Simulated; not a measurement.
The cell is COD entry 9008800, as deposited and not checked against the literature; nothing was relaxed.

ZnAg: DFT, PBE, all-electron LAPW, scalar-relativistic.

```yaml
crystal:
  lattice:
    - [3.156, 0.0, 0.0]
    - [0.0, 3.156, 0.0]
    - [0.0, 0.0, 3.156]
  atoms:
    - { symbol: Zn, position: [0.5, 0.5, 0.5] }
    - { symbol: Ag, position: [0.0, 0.0, 0.0] }
kpoints:
  mp_grid: { grid: [10, 10, 10] }
  band_path:
    path:
      - [0.0, 0.0, 0.0]
      - [0.0, 0.5, 0.0]
      - [0.5, 0.5, 0.0]
      - [0.0, 0.0, 0.0]
      - [0.5, 0.5, 0.5]
      - [0.0, 0.5, 0.0]
      - [0.5, 0.5, 0.5]
      - [0.5, 0.5, 0.0]
    npoints: 8
scf:
  occupations: { method: fermi_dirac, width: 0.03 }
hamiltonian:
  xc: pbe
  pseudopotentials: { kind: all_electron, lapw: { basis_error: 0.001 } }
output:
  forces: true
  stress: true
  eigenvalues: true
  populations: true
  dos: { projected: true, de: 0.2, e_range: [-14, 8] }
```

Output:

```
Zn: projections on atomic orbitals take those of the free atom 1s2 2s2 2p6 3s2 3p6 3d10 4s2, of charge +0.00 (hamiltonian.pseudopotentials.projection_atoms)
Ag: projections on atomic orbitals take those of the free atom 1s2 2s2 2p6 3s2 3p6 3d10 4s2 4p6 4d10 5s1, of charge +0.00 (hamiltonian.pseudopotentials.projection_atoms)
LAPW: plane waves up to 8.282 Å⁻¹, error target 1.0e-3 eV per atom; small_component_spin mean_spin; Zn in spheres of 1.340 Å, 20 of its electrons in bands, Dirac shells []; Ag in spheres of 1.393 Å, 19 of its electrons in bands, Dirac shells []
Engine: dft
Pseudopotentials: kind: all_electron
Pseudopotential: Zn, LAPW, valence charge 20, Koelling and Harmon's equation, gaussian nucleus
Pseudopotential: Ag, LAPW, valence charge 19, Koelling and Harmon's equation, gaussian nucleus
Functional definition: PBE
  parameter kappa = 0.804
  parameter beta = 0.06672455060314922
  exchange = pbe_x(kappa = kappa, mu = beta*pi^2/3)
  correlation = pbe_c(beta = beta)
Crystal: 2 atoms, lattice volume = 31.435 Å³
Basis set: ecut = 261.32087284348853 eV, 305 PW (Γ), exchange–correlation at level 2
Bands: 24, of which v1, the nominal top of the filled ones, is band 20 counted from 1 (19 counted from 0)
Symmetry: 48 space group operations
Space group: Pm-3m (ITA 221), of the structure as read, at distance tolerance 3.2e-5 Å
k-points: 56 of 1000
Non-local potential: Zn, projectors of the file, none
Non-local potential: Ag, projectors of the file, none
Initial density: superposition of atomic densities (chi_scale 0.1, normalization cell, long waves kept (reshape's long-wave potential 0.00 eV rms))
Initial wavefunctions: plane waves of lowest kinetic energy (no species holds an atomic orbital)
Functional: x = pbe(κ = 0.804, μ = 0.2195149727645171), c = pbe(β = 0.06672455060314922)
iter 1 solved again at ethr=3.57e-4 eV; its pass at ethr=1.00e-1 eV (dr2=1.39e-1 eV) is discarded
SCF iter   1: F=—  HF=-193529.837393 eV  |F-HF|=—  |Δ(HF+E_count)|=         —  Δρ=2.48e-2  dr2=1.40e-1  ethr=3.57e-4  ⟨swp⟩=2.8  Hψ=9205  notcnv=0
preconditioner: auto → Resta (q_TF=auto, 2.828 Å⁻¹)  ε∞=7.8  [insulator: Δε(μ)=0.109 eV  Ē_g=12.193 eV  σ=0.030 eV  W_gap=0.70  n_scr=18 (ndim 8)  ℏωp=31.8 eV  f_vac=0.000  D(μ)=0.82/eV (n_scr^D=6)  ε∞_Penn≈7.8]
SCF iter   2: F=—  HF=-193529.534761 eV  |F-HF|=—  |Δ(HF+E_count)|=   3.03e-1  Δρ=8.15e-3  dr2=2.90e-2  ethr=3.57e-4  ⟨swp⟩=3.0  Hψ=4421  notcnv=0
SCF iter   3: F=—  HF=-193529.411787 eV  |F-HF|=—  |Δ(HF+E_count)|=   1.23e-1  Δρ=7.96e-3  dr2=1.63e-2  ethr=7.44e-5  ⟨swp⟩=2.9  Hψ=4183  notcnv=0
SCF iter   4: F=—  HF=-193529.408028 eV  |F-HF|=—  |Δ(HF+E_count)|=   3.76e-3  Δρ=2.80e-3  dr2=2.47e-3  ethr=4.18e-5  ⟨swp⟩=2.0  Hψ=3972  notcnv=0
SCF iter   5: F=—  HF=-193529.406363 eV  |F-HF|=—  |Δ(HF+E_count)|=   1.66e-3  Δρ=2.12e-3  dr2=1.57e-3  ethr=6.32e-6  ⟨swp⟩=2.0  Hψ=3791  notcnv=0
iter 6 solved again at ethr=3.86e-7 eV; its pass at ethr=4.03e-6 eV (dr2=1.51e-4 eV) is discarded
SCF iter   6: F=—  HF=-193529.406591 eV  |F-HF|=—  |Δ(HF+E_count)|=   2.27e-4  Δρ=6.36e-4  dr2=1.51e-4  ethr=3.86e-7  ⟨swp⟩=2.0  Hψ=6506  notcnv=0
SCF iter   7: F=—  HF=-193529.406616 eV  |F-HF|=—  |Δ(HF+E_count)|=   2.56e-5  Δρ=1.47e-4  dr2=6.32e-6  ethr=3.86e-7  ⟨swp⟩=2.0  Hψ=3791  notcnv=0
SCF iter   8: F=—  HF=-193529.406616 eV  |F-HF|=—  |Δ(HF+E_count)|=   5.31e-7  Δρ=2.41e-5  dr2=1.15e-7  ethr=1.62e-8  ⟨swp⟩=2.0  Hψ=3791  notcnv=0
SCF iter   9: F=-193529.406616 eV  HF=-193529.406616 eV  |F-HF|=1.46e-9  |Δ(HF+E_count)|=   2.07e-8  Δρ=3.97e-6  dr2=7.34e-9  ethr=2.95e-10  ⟨swp⟩=2.3  Hψ=3816  notcnv=0
SCF 1 converged in 9 iterations: F = -193529.406616 eV  dr2 = 7.34e-9
NSCF: frozen V_eff on 57 k-points
SCF converged after 9 iterations
Free energy (F): -193529.406616 eV
Harris-Foulkes:  -193529.406616 eV  (|F-HF|=1.46e-9)
Internal energy: -193529.404143 eV  (E = F + TS)
E sigma→0 (E₀):  -193529.405379 eV
Entropy (-TS):   -0.002473 eV (-1.236 meV/atom)
Fermi energy:    17.260532 eV
--- Per-component energies (eV) ---
  E_band       = -723.643894
  E_kinetic    = 201021.580495
  E_xc         = -6017.115568
  E_electrostatic = -388533.869069  (all electrons and nuclei)
  E_smearing   = -0.002473  (= −TS)
  E_closure    = 0.000000  (closes the sum)
  E_atoms      = -193525.499453  (free atoms, spherical and without spin; not in F)
  Σ components = -193529.406616   (vs F -193529.406616, Δ=0.00e0)
  Basis errors (estimates in eV, not in F): energy 2.6e-4 per atom: plane waves 2.5e-4 (1.3e-4 summed), levels above the bands 2.3e-70, relativity 3.1e-8, radial functions 1.7e-5, core shells 1.3e-6; eigenvalues (radial functions only) 1.7e-6; not estimated: angular momenta, meshes, grids; target (lapw.basis_error) 1.0e-3; muffin-tin radii Zn 1.340 Å, Ag 1.393 Å
--- Forces (eV/Å), atoms counted from 1 ---
  atom   1  Zn    -0.00000000     0.00000000     0.00000000
  atom   2  Ag    -0.00000000    -0.00000000    -0.00000000
  max |Σ_I F_I| component: 2.89e-30 eV/Å
--- Stress (GPa, compression-positive) ---
        2.549817       0.000000       0.000000
        0.000000       2.549817      -0.000000
        0.000000      -0.000000       2.549817
  P = ⅓ Tr σ = 2.5498 GPa (25.498 kbar)
--- Band table (eV; the first three rows and the last of 56) ---
  k-point 0: bands = ["-109.1575", "-75.4639", "-63.3169", "-63.3169", "-63.3169", "-38.9138", "-38.9138", "-38.9138", "7.7392", "9.2932", "9.2932", "9.8869", "9.8869", "9.8869", "11.7352", "11.7352", "12.8747", "12.8747", "12.8747", "22.5304", "22.5304", "22.5304", "27.5007", "28.2241"]
  k-point 1: bands = ["-109.1575", "-75.4638", "-63.3171", "-63.3169", "-63.3169", "-38.9167", "-38.9136", "-38.9136", "7.9041", "9.3239", "9.3373", "9.8840", "9.8840", "9.8995", "11.7130", "11.7733", "12.7891", "12.7891", "12.8623", "21.2821", "22.8072", "22.8072", "27.7836", "28.2115"]
  k-point 2: bands = ["-109.1575", "-75.4634", "-63.3175", "-63.3169", "-63.3169", "-38.9242", "-38.9131", "-38.9131", "8.3823", "9.4077", "9.4573", "9.8774", "9.8774", "9.9329", "11.6511", "11.8763", "12.5754", "12.5754", "12.8293", "19.1003", "23.5942", "23.5942", "27.9521", "28.1756"]
  k-point 55: bands = ["-109.1573", "-75.4595", "-63.3185", "-63.3185", "-63.3185", "-38.9384", "-38.9384", "-38.9384", "9.6182", "9.6182", "9.6182", "10.1896", "10.1896", "10.9895", "10.9895", "10.9895", "13.2623", "13.2623", "18.8693", "21.3025", "21.3025", "21.3025", "21.9097", "21.9097"]
--- Löwdin populations: 2 sites ---
  site symbol       q [e]
     0     Zn     29.2421
     1     Ag     47.0986
  spilling = 0.008562 (of n_electrons = 77.000000)
```

populations.tsv:

```
# site	symbol	l	j	q
# orbitals = lowdin
# n_electrons = 77.000000
# spilling = 0.008562
# projection_atom_Zn: 1s2 2s2 2p6 3s2 3p6 3d10 4s2
# projection_atom_Ag: 1s2 2s2 2p6 3s2 3p6 3d10 4s2 4p6 4d10 5s1
0	Zn	0_1S	-	1.999996
0	Zn	0_2S	-	1.999814
0	Zn	0_3S	-	1.995340
0	Zn	0_4S	-	1.268340
0	Zn	1_2P	-	5.999999
0	Zn	1_3P	-	5.999627
0	Zn	2_3D	-	9.978957
1	Ag	0_1S	-	2.000000
1	Ag	0_2S	-	1.999981
1	Ag	0_3S	-	1.999690
1	Ag	0_4S	-	1.994625
1	Ag	0_5S	-	1.251822
1	Ag	1_2P	-	6.000000
1	Ag	1_3P	-	5.999996
1	Ag	1_4P	-	5.999247
1	Ag	2_3D	-	9.999999
1	Ag	2_4D	-	9.853274
```

The run behind this (2 atoms in its input) took 9.5 s on one thread (processor not recorded). The program was a development build.
